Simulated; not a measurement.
# KCoF3 (Pm-3m): equation of state

How stiff is KCoF3 in PBEsol, and what volume does it want? The cell is scaled to several volumes.

All numbers are computed with an electronic-structure code; they aren't measurements. Logs are shortened: lines on timing, memory, paths and dates and some standing lists are left out, and cuts for length are marked.

## (1) The crystal as given

Symmetry: Pm-3m, No. 221, cubic system. The conventional cell has a = 4.071 Å, b = 4.071 Å, c = 4.071 Å, α = 90.00°, β = 90.00°, γ = 90.00°. Co (site symmetry m-3m) has 6 F at 2.04 Å as nearest neighbours. K (site symmetry m-3m) has 12 F at 2.88 Å as nearest neighbours. Around F (site symmetry 4/mmm) lie 2 Co at 2.04 Å.

## (2) Single point, PBEsol, collinear spin, ferromagnetic start, 12.68 Å³/atom (volume scaled by 0.94)

File input.yaml:

```yaml
crystal:
  lattice:
    - [3.9878950486, 0.0, 0.0]
    - [0.0, 3.9878950486, 0.0]
    - [0.0, 0.0, 3.9878950486]
  atoms:
    - { symbol: Co, position: [0.5, 0.5, 0.5], spin: 2.0 }
    - { symbol: K, position: [0.0, 0.0, 0.0] }
    - { symbol: F, position: [0.5, 0.5, 0.0] }
    - { symbol: F, position: [0.5, 0.0, 0.5] }
    - { symbol: F, position: [0.0, 0.5, 0.5] }
hamiltonian:
  xc: pbesol
  pseudopotentials: { kind: paw }
magnetization:
  spin_polarized: true
kpoints:
  mp_grid: { grid: [7, 7, 7] }
scf:
  occupations: { method: fermi_dirac, width: 0.05 }
output:
  forces: true
  stress: true
  eigenvalues: true
  write_density: true
  write_potential: true
  elf: true
  volumetric_format: npy
```

Potentials or basis: built-in PAW.

On the command line:

```console
$ dft run input.yaml --threads 2 --pin off --max-ram 5632MiB --backend cpu --events-out ev --progress --plain --runs-dir out
```

Standard output:

```text
Warning: RAYON_NUM_THREADS=2 ignored (pool sized by the plan → 2); use --threads N
Engine: dft, x86_64-unknown-linux-gnu
Pseudopotentials: kind: paw
Pseudopotential: Co, paw, valence charge 17, recommended cutoff 420 eV (normal), Co.paw
Pseudopotential: K, paw, valence charge 9, recommended cutoff 420 eV (normal), K.paw
Pseudopotential: F, paw, valence charge 7, recommended cutoff 420 eV (normal), F.paw
Functional definition: PBEsol
  exchange = pbesol_x
  correlation = pbesol_c
Crystal: 5 atoms, lattice volume = 63.421 Å³
Basis set: ecut = 420 eV, 1237 PW (Γ), exchange–correlation on 54×54×54 points (8 copies of the dense FFT grid, shifted against one another)
Bands: 30, of which v1, the nominal top of the filled ones, is band 24 counted from 1 (23 counted from 0)
Symmetry: 48 space group operations
Space group: Pm-3m (ITA 221), of the structure as read, at distance tolerance 4.0e-5 Å
Magnetic group: BNS 221.92 (UNI 1594), of the structure as read, at distance tolerance 4.0e-5 Å
k-points: 20 of 343
Non-local potential: Co, projectors of the file, l = 0: 3, l = 1: 2, l = 2: 3, l = 3: 1
Non-local potential: K, projectors of the file, l = 0: 3, l = 1: 2, l = 2: 2
Non-local potential: F, projectors of the file, l = 0: 2, l = 1: 2, l = 2: 1
PAW form: soft (Blöchl's): semilocal exchange-correlation on the pseudo side does not see the compensation charge
PAW frozen core: Co, regenerated for the run's functional, and the local potential with it (the file was generated under x = pbe(κ = 0.804, μ = 0.2195149727645171), c = pbe(β = 0.06672455060314922))
PAW frozen core: K, regenerated for the run's functional, and the local potential with it (the file was generated under x = pbe(κ = 0.804, μ = 0.2195149727645171), c = pbe(β = 0.06672455060314922))
PAW frozen core: F, regenerated for the run's functional, and the local potential with it (the file was generated under x = pbe(κ = 0.804, μ = 0.2195149727645171), c = pbe(β = 0.06672455060314922))
PAW one-centre angular grid: Co, 590 points (default); XC on 64 Gauss nodes
PAW one-centre angular grid: K, 110 points (default); XC on 64 Gauss nodes
PAW one-centre angular grid: F, 110 points (default); XC on 64 Gauss nodes
Initial density: superposition of atomic densities (chi_scale 0.1, normalization cell, long waves kept (reshape's long-wave potential 0.00 eV rms))
Starting moments: Σ|m| = 2 μB on 1 of 5 sites
Initial wavefunctions: pseudopotential atomic-orbital guess
Functional: x = pbesol(κ = 0.804, μ = 0.12345679012345678), c = pbesol(β = 0.046)
SCF iter   1: F=—  HF=-9018.612759 eV  |F-HF|=—  |Δ(HF+E_count)|=         —  Δρ=2.50e-1 (↑1.40e-1 ↓2.50e-1)  dr2=6.94e1  dr2_m=2.85e0  M=0.845 μB ∫|m|=0.845 μB  β_m=0.30  ethr=3.10e-3  ⟨swp⟩=6.6  Hψ=5273  notcnv=0
Mixer restart at iter 1: flushing history
preconditioner: auto → Kerker (q_TF=auto, 2.595 Å⁻¹)  [metal: Δε(μ)=0.017 eV  Ē_g=13.093 eV  σ=0.050 eV  W_gap=0.09  n_scr=18 (ndim 8)  ℏωp=28.4 eV  f_vac=0.010  D(μ)=5.27/eV (n_scr^D=80)]
spin=Collinear: Kerker preconditioning applied to the charge; magnetization (m = ρ↑ − ρ↓) channel mixes plain (no charge-response kernel on spin).
SCF iter   2: F=—  HF=-9013.751159 eV  |F-HF|=—  |Δ(HF+E_count)|=    4.86e0  Δρ=5.26e-2 (↑5.26e-2 ↓4.77e-2)  dr2=4.40e0  dr2_m=5.39e-1  M=2.095 μB ∫|m|=2.096 μB  β_m=0.32  ethr=3.10e-3  ⟨swp⟩=3.6  Hψ=3112  notcnv=0  defer=46
SCF iter   3: F=—  HF=-9013.093477 eV  |F-HF|=—  |Δ(HF+E_count)|=   6.58e-1  Δρ=5.08e-2 (↑5.06e-2 ↓5.08e-2)  dr2=1.46e0  dr2_m=1.18e0  M=2.567 μB ∫|m|=2.568 μB  β_m=0.66  ethr=3.10e-3  ⟨swp⟩=2.2  Hψ=1879  notcnv=0  defer=48
SCF iter   4: F=—  HF=-9012.814911 eV  |F-HF|=—  |Δ(HF+E_count)|=   2.79e-1  Δρ=4.38e-2 (↑1.42e-2 ↓4.38e-2)  dr2=8.10e-1  dr2_m=2.02e-1  M=3.000 μB ∫|m|=3.019 μB  β_m=0.72  ethr=3.10e-3  ⟨swp⟩=3.8  Hψ=2704  notcnv=0  defer=48
SCF iter   5: F=—  HF=-9012.652412 eV  |F-HF|=—  |Δ(HF+E_count)|=   1.62e-1  Δρ=1.49e-2 (↑7.03e-3 ↓1.49e-2)  dr2=2.04e-1  dr2_m=1.39e-2  M=3.000 μB ∫|m|=3.027 μB  β_m=0.80  ethr=1.72e-3  ⟨swp⟩=2.5  Hψ=2591  notcnv=0  defer=52
SCF iter   6: F=—  HF=-9012.635596 eV  |F-HF|=—  |Δ(HF+E_count)|=         —  Δρ=7.89e-3 (↑2.46e-3 ↓7.89e-3)  dr2=3.64e-2  dr2_m=1.22e-2  M=3.000 μB ∫|m|=3.023 μB  β_m=0.80  ethr=4.34e-4  ⟨swp⟩=2.4  Hψ=1969  notcnv=0  defer=53
Mixer restart at iter 6: flushing history
SCF iter   7: F=—  HF=-9012.637816 eV  |F-HF|=—  |Δ(HF+E_count)|=   2.22e-3  Δρ=3.91e-3 (↑3.91e-3 ↓1.61e-3)  dr2=1.08e-2  dr2_m=1.42e-3  M=3.000 μB ∫|m|=3.023 μB  β_m=0.84  ethr=7.75e-5  ⟨swp⟩=2.3  Hψ=2602  notcnv=0  defer=52
SCF iter   8: F=—  HF=-9012.635426 eV  |F-HF|=—  |Δ(HF+E_count)|=   2.39e-3  Δρ=2.19e-3 (↑1.85e-3 ↓2.19e-3)  dr2=8.92e-3  dr2_m=3.04e-5  M=3.000 μB ∫|m|=3.024 μB  β_m=0.73  ethr=2.30e-5  ⟨swp⟩=2.0  Hψ=2470  notcnv=0  defer=52
SCF iter   9: F=—  HF=-9012.632185 eV  |F-HF|=—  |Δ(HF+E_count)|=   3.24e-3  Δρ=7.12e-4 (↑4.80e-4 ↓7.12e-4)  dr2=1.28e-3  dr2_m=3.60e-5  M=3.000 μB ∫|m|=3.024 μB  β_m=0.87  ethr=1.90e-5  ⟨swp⟩=2.2  Hψ=2299  notcnv=0  defer=52
SCF iter  10: F=—  HF=-9012.631825 eV  |F-HF|=—  |Δ(HF+E_count)|=   3.60e-4  Δρ=2.15e-4 (↑2.15e-4 ↓1.92e-4)  dr2=7.26e-5  dr2_m=4.23e-7  M=3.000 μB ∫|m|=3.024 μB  β_m=0.88  ethr=2.71e-6  ⟨swp⟩=2.3  Hψ=2084  notcnv=0  defer=52
SCF iter  11: F=—  HF=-9012.630854 eV  |F-HF|=—  |Δ(HF+E_count)|=   9.71e-4  Δρ=1.27e-4 (↑1.27e-4 ↓1.16e-4)  dr2=2.32e-5  dr2_m=1.75e-7  M=3.000 μB ∫|m|=3.024 μB  β_m=0.92  ethr=1.54e-7  ⟨swp⟩=2.1  Hψ=2140  notcnv=0  defer=53
SCF iter  12: F=—  HF=-9012.630853 eV  |F-HF|=—  |Δ(HF+E_count)|=   1.08e-6  Δρ=4.74e-5 (↑4.74e-5 ↓4.57e-5)  dr2=4.56e-6  dr2_m=3.57e-8  M=3.000 μB ∫|m|=3.024 μB  β_m=0.96  ethr=4.94e-8  ⟨swp⟩=2.0  Hψ=1757  notcnv=0  defer=52
SCF iter  13: F=—  HF=-9012.630854 eV  |F-HF|=—  |Δ(HF+E_count)|=   5.05e-7  Δρ=1.72e-5 (↑1.41e-5 ↓1.72e-5)  dr2=3.62e-7  dr2_m=3.66e-9  M=3.000 μB ∫|m|=3.024 μB  β_m=0.98  ethr=9.71e-9  ⟨swp⟩=2.0  Hψ=2108  notcnv=0  defer=52
iter 14 met the thresholds in force, and the SCF goes on: an eigenvalue changes by 0.82 meV, over its tolerance of 0.50 meV (output.eigenvalues, Limitations)
SCF iter  14: F=-9012.630854 eV  HF=-9012.630854 eV  |F-HF|=4.47e-8  |Δ(HF+E_count)|=   3.59e-7  Δρ=6.42e-6 (↑3.85e-6 ↓6.42e-6)  dr2=5.16e-8  dr2_m=1.50e-9  M=3.000 μB ∫|m|=3.024 μB  β_m=0.99  ethr=2.13e-10  ⟨swp⟩=11.8  Hψ=8766  notcnv=0
SCF iter  15: F=-9012.630854 eV  HF=-9012.630854 eV  |F-HF|=1.92e-9  |Δ(HF+E_count)|=   6.06e-8  Δρ=1.16e-6 (↑1.11e-6 ↓1.16e-6)  dr2=2.76e-9  dr2_m=5.87e-12  M=3.000 μB ∫|m|=3.024 μB  ethr=1.10e-10  ⟨swp⟩=5.3  Hψ=6844  notcnv=0
SCF 1 converged in 15 iterations: F = -9012.630854 eV  dr2 = 2.76e-9
SCF converged after 15 iterations
an eigenvalue changed by more than its tolerance at an iteration that met the thresholds in force, so the SCF went on 1 time: the last check found none over its tolerance
Magnetization: 2.9999 μB (24.9999 up, 22.0001 down)
Absolute magnetization: 3.0238 μB (∫|ρ↑−ρ↓|, with the PAW one-centre terms)
Spin contamination: 0.0048 ħ² per cell (⟨S²⟩ above its minimum at these occupations)
Per-site moments (μB) at R_I (Å): [(2.5387848483083095, 0.8225033537737501), (-0.001288008926018482, 1.163195398004193), (0.09647451902752788, 0.8225033537737501), (0.09647451902752793, 0.8225033537737501), (0.09647451902752811, 0.8225033537737501)]
Free energy (F): -9012.630854 eV
Harris-Foulkes:  -9012.630854 eV  (|F-HF|=1.92e-9)
Internal energy: -9012.590756 eV  (E = F + TS)
E sigma→0 (E₀):  -9012.610805 eV
Entropy (-TS):   -0.040098 eV (-8.020 meV/atom)
Fermi energy:    7.911580 eV
--- Per-component energies (eV) ---
  E_band       = -563.673722
  E_kinetic    = 1315.549186
  E_local      = -6320.438378  (includes V_loc(G=0)·N_el)
  E_nonlocal   = 705.656236
  E_hartree    = 2561.075141
  E_xc         = -523.098638
  E_vxc        = -667.155355  (∫ρ·V_xc dr)
  E_paw        = -2829.986655  (= ΣΔE_a)
  E_vpaw       = -719.445810  (= ΣTr[D̂ρ^β])
  E_aug_tail   = 0.006299  (compensation charges beyond the density's cutoff)
  E_ewald      = -3921.777579
  E_core_change = 0.423632  (= ΣΔE_core)
  E_smearing   = -0.040098  (= −TS)
  E_closure    = 0.000000  (closes the sum)
  Σ components = -9012.630854   (vs F -9012.630854, Δ=0.00e0)
--- Forces (eV/Å), atoms counted from 1 ---
  atom   1  Co    -0.00000000    -0.00000000    -0.00000000
  atom   2  K     -0.00000000     0.00000000    -0.00000000
  atom   3  F      0.00000000    -0.00000000     0.00000000
  atom   4  F      0.00000000    -0.00000000     0.00000000
  atom   5  F      0.00000000     0.00000000     0.00000000
  max |Σ_I F_I| component: 7.61e-29 eV/Å
--- Stress (GPa, compression-positive) ---
        2.901332       0.000000       0.000000
       -0.000000       2.901332       0.000000
        0.000000       0.000000       2.901332
  P = ⅓ Tr σ = 2.9013 GPa (29.013 kbar)
--- Band table (eV; the first three rows and the last of 40) ---
  k-point 0 ↑: bands = ["-88.6964", "-52.1280", "-52.1280", "-52.1280", "-21.5097", "-16.4521", "-15.8257", "-15.8257", "-5.0764", "-5.0764", "-5.0764", "1.0583", "1.0583", "1.0583", "3.0280", "3.0280", "3.0280", "3.2644", "3.2644", "3.2644", "5.0865", "5.0865", "5.1167", "5.1167", "5.1167", "10.4721", "13.9427", "13.9427", "16.4814", "16.4814"]
[... 3 lines left out ...]
```

Wall time 5.1 s (2 threads of AMD EPYC 7R13 (Zen 3), shared host); peak memory 0.42 GiB.

Results:

| Property | Result |
| --- | --- |
| Free energy | -9012.6309 eV |
| Pressure | 2.9 GPa |
| Band gap on the k mesh | none (metal or under the smearing width) |
| Net moment | 3.00 μB per cell |
| Absolute moment | 3.02 μB per cell |
| Site moments | Co +2.54; K -0.00; F +0.10 μB |

Caveat: the pressure holds a Pulay correction of +0.6 GPa for the finite cutoff; a cell with one magnetic atom can't hold antiferromagnetic order, which such compounds often take; semilocal functionals often make such compounds metallic where correlation or magnetic order opens a gap, which also shifts bond lengths; the PAW data sets come from PBE, with cores solved anew for the run's functional, which leaves a small shift of forces and pressure.

## (3) Single point, PBEsol, collinear spin, ferromagnetic start, 12.95 Å³/atom (volume scaled by 0.96)

input.yaml, as its differences from that of step 2:

```diff
@@ -2,5 +2,5 @@
   lattice:
-    - [3.9878950486, 0.0, 0.0]
-    - [0.0, 3.9878950486, 0.0]
-    - [0.0, 0.0, 3.9878950486]
+    - [4.0159797418, 0.0, 0.0]
+    - [0.0, 4.0159797418, 0.0]
+    - [0.0, 0.0, 4.0159797418]
   atoms:
@@ -24,5 +24 @@
   eigenvalues: true
-  write_density: true
-  write_potential: true
-  elf: true
-  volumetric_format: npy
```

Potentials or basis: built-in PAW.

On the command line:

```console
$ dft run input.yaml --threads 2 --pin off --max-ram 5632MiB --backend cpu --events-out ev --progress --plain --runs-dir out
```

Run time: 3.3 s. Hardware: 2 threads of AMD EPYC 7R13 (Zen 3), shared host; peak memory 0.42 GiB.

Results (log left out):

```
Free energy            : -9012.6470 eV
Pressure               : 1.0 GPa
Band gap on the k mesh : none (metal or under the smearing width)
Net moment             : 3.00 μB per cell
Absolute moment        : 3.02 μB per cell
Site moments           : Co +2.55; K -0.00; F +0.10 μB
```

Caveat: the pressure holds a Pulay correction of +0.6 GPa for the finite cutoff; a cell with one magnetic atom can't hold antiferromagnetic order, which such compounds often take; semilocal functionals often make such compounds metallic where correlation or magnetic order opens a gap, which also shifts bond lengths; the PAW data sets come from PBE, with cores solved anew for the run's functional, which leaves a small shift of forces and pressure.

## (4) Single point, PBEsol, collinear spin, ferromagnetic start, 13.22 Å³/atom (volume scaled by 0.98)

input.yaml, as its differences from that of step 3:

```diff
@@ -2,5 +2,5 @@
   lattice:
-    - [4.0159797418, 0.0, 0.0]
-    - [0.0, 4.0159797418, 0.0]
-    - [0.0, 0.0, 4.0159797418]
+    - [4.0436770291, 0.0, 0.0]
+    - [0.0, 4.0436770291, 0.0]
+    - [0.0, 0.0, 4.0436770291]
   atoms:
@@ -24 +24,5 @@
   eigenvalues: true
+  write_density: true
+  write_potential: true
+  elf: true
+  volumetric_format: npy
```

On the command line:

```console
$ dft run input.yaml --threads 2 --pin off --max-ram 5632MiB --backend cpu --events-out ev --progress --plain --runs-dir out
```

Wall time 4.8 s (2 threads of AMD EPYC 7R13 (Zen 3), shared host); peak memory 0.43 GiB.

It converged, with:

```
Free energy            : -9012.6478 eV
Pressure               : -0.8 GPa
Band gap on the k mesh : none (metal or under the smearing width)
Net moment             : 3.00 μB per cell
Absolute moment        : 3.02 μB per cell
Site moments           : Co +2.55; K -0.00; F +0.09 μB
```

Caveat: the pressure holds a Pulay correction of +0.6 GPa for the finite cutoff; a cell with one magnetic atom can't hold antiferromagnetic order, which such compounds often take; semilocal functionals often make such compounds metallic where correlation or magnetic order opens a gap, which also shifts bond lengths; the PAW data sets come from PBE, with cores solved anew for the run's functional, which leaves a small shift of forces and pressure.

## (5) Single point, PBEsol, collinear spin, ferromagnetic start, 13.49 Å³/atom

input.yaml, as its differences from that of step 4:

```diff
@@ -2,5 +2,5 @@
   lattice:
-    - [4.0436770291, 0.0, 0.0]
-    - [0.0, 4.0436770291, 0.0]
-    - [0.0, 0.0, 4.0436770291]
+    - [4.071, 0.0, 0.0]
+    - [0.0, 4.071, 0.0]
+    - [0.0, 0.0, 4.071]
   atoms:
@@ -24,5 +24 @@
   eigenvalues: true
-  write_density: true
-  write_potential: true
-  elf: true
-  volumetric_format: npy
```

On the command line:

```console
$ dft run input.yaml --threads 2 --pin off --max-ram 5632MiB --backend cpu --events-out ev --progress --plain --runs-dir out
```

Wall time 4.2 s (2 threads of AMD EPYC 7R13 (Zen 3), shared host); peak memory 0.43 GiB.

Results (log left out):

```
Free energy            : -9012.6351 eV
Pressure               : -2.3 GPa
Band gap on the k mesh : none (metal or under the smearing width)
Net moment             : 3.00 μB per cell
Absolute moment        : 3.02 μB per cell
Site moments           : Co +2.56; K -0.00; F +0.09 μB
```

Caveat: the pressure holds a Pulay correction of +0.6 GPa for the finite cutoff; a cell with one magnetic atom can't hold antiferromagnetic order, which such compounds often take; semilocal functionals often make such compounds metallic where correlation or magnetic order opens a gap, which also shifts bond lengths; the PAW data sets come from PBE, with cores solved anew for the run's functional, which leaves a small shift of forces and pressure.

## (6) Single point, PBEsol, collinear spin, ferromagnetic start, 13.76 Å³/atom (volume scaled by 1.02)

input.yaml, as its differences from that of step 5:

```diff
@@ -2,5 +2,5 @@
   lattice:
-    - [4.071, 0.0, 0.0]
-    - [0.0, 4.071, 0.0]
-    - [0.0, 0.0, 4.071]
+    - [4.0979610506, 0.0, 0.0]
+    - [0.0, 4.0979610506, 0.0]
+    - [0.0, 0.0, 4.0979610506]
   atoms:
@@ -24 +24,5 @@
   eigenvalues: true
+  write_density: true
+  write_potential: true
+  elf: true
+  volumetric_format: npy
```

Potentials or basis: built-in PAW.

On the command line:

```console
$ dft run input.yaml --threads 2 --pin off --max-ram 5632MiB --backend cpu --events-out ev --progress --plain --runs-dir out
```

Wall time 4.8 s (2 threads of AMD EPYC 7R13 (Zen 3), shared host); peak memory 0.43 GiB.

Results (log left out):

```
Free energy            : -9012.6098 eV
Pressure               : -3.6 GPa
Band gap on the k mesh : none (metal or under the smearing width)
Net moment             : 3.00 μB per cell
Absolute moment        : 3.02 μB per cell
Site moments           : Co +2.57; K -0.00; F +0.09 μB
```

Caveat: the pressure holds a Pulay correction of +0.6 GPa for the finite cutoff; a cell with one magnetic atom can't hold antiferromagnetic order, which such compounds often take; semilocal functionals often make such compounds metallic where correlation or magnetic order opens a gap, which also shifts bond lengths; the PAW data sets come from PBE, with cores solved anew for the run's functional, which leaves a small shift of forces and pressure.

## (7) Single point, PBEsol, collinear spin, ferromagnetic start, 14.03 Å³/atom (volume scaled by 1.04)

input.yaml, as its differences from that of step 6:

```diff
@@ -2,5 +2,5 @@
   lattice:
-    - [4.0979610506, 0.0, 0.0]
-    - [0.0, 4.0979610506, 0.0]
-    - [0.0, 0.0, 4.0979610506]
+    - [4.124571933, 0.0, 0.0]
+    - [0.0, 4.124571933, 0.0]
+    - [0.0, 0.0, 4.124571933]
   atoms:
@@ -24,5 +24 @@
   eigenvalues: true
-  write_density: true
-  write_potential: true
-  elf: true
-  volumetric_format: npy
```

On the command line:

```console
$ dft run input.yaml --threads 2 --pin off --max-ram 5632MiB --backend cpu --events-out ev --progress --plain --runs-dir out
```

Wall time 5.3 s (2 threads of AMD EPYC 7R13 (Zen 3), shared host); peak memory 0.44 GiB.

The run converged. Its results:

| Item | Value |
| --- | --- |
| Free energy | -9012.5738 eV |
| Pressure | -4.8 GPa |
| Band gap on the k mesh | none (metal or under the smearing width) |
| Net moment | 3.00 μB per cell |
| Absolute moment | 3.02 μB per cell |
| Site moments | Co +2.57; K -0.00; F +0.09 μB |

Caveat: the pressure holds a Pulay correction of +0.6 GPa for the finite cutoff; a cell with one magnetic atom can't hold antiferromagnetic order, which such compounds often take; semilocal functionals often make such compounds metallic where correlation or magnetic order opens a gap, which also shifts bond lengths; the PAW data sets come from PBE, with cores solved anew for the run's functional, which leaves a small shift of forces and pressure.

## (8) Single point, PBEsol, collinear spin, ferromagnetic start, 14.30 Å³/atom (volume scaled by 1.06)

input.yaml, as its differences from that of step 7:

```diff
@@ -2,5 +2,5 @@
   lattice:
-    - [4.124571933, 0.0, 0.0]
-    - [0.0, 4.124571933, 0.0]
-    - [0.0, 0.0, 4.124571933]
+    - [4.1508438001, 0.0, 0.0]
+    - [0.0, 4.1508438001, 0.0]
+    - [0.0, 0.0, 4.1508438001]
   atoms:
```

On the command line:

```console
$ dft run input.yaml --threads 2 --pin off --max-ram 5632MiB --backend cpu --events-out ev --progress --plain --runs-dir out
```

It took 4.5 s on 2 threads of AMD EPYC 7R13 (Zen 3), shared host; peak memory 0.43 GiB.

It converged, with:

```
Free energy            : -9012.5288 eV
Pressure               : -5.9 GPa
Band gap on the k mesh : none (metal or under the smearing width)
Net moment             : 3.00 μB per cell
Absolute moment        : 3.02 μB per cell
Site moments           : Co +2.58; K -0.00; F +0.09 μB
```

Caveat: the pressure holds a Pulay correction of +0.6 GPa for the finite cutoff; a cell with one magnetic atom can't hold antiferromagnetic order, which such compounds often take; semilocal functionals often make such compounds metallic where correlation or magnetic order opens a gap, which also shifts bond lengths; the PAW data sets come from PBE, with cores solved anew for the run's functional, which leaves a small shift of forces and pressure.

## (9) Equation of state, PBEsol, collinear spin, ferromagnetic start

Potentials or basis: built-in PAW.

This step only gathers the single runs of the series.

Results:

```
Equilibrium volume                      : 13.10 Å³/atom
Bulk modulus                            : 84 GPa
Pressure derivative of the bulk modulus : 5.0 (rough: it moves with the points fitted)
```

Energy against volume, from the lowest point:
```
volume (Å³/atom)  energy (meV/atom)
          12.684               3.38
          12.954               0.15
          13.224               0.00
          13.494               2.53
          13.764               7.59
          14.034              14.79
          14.303              23.79
```
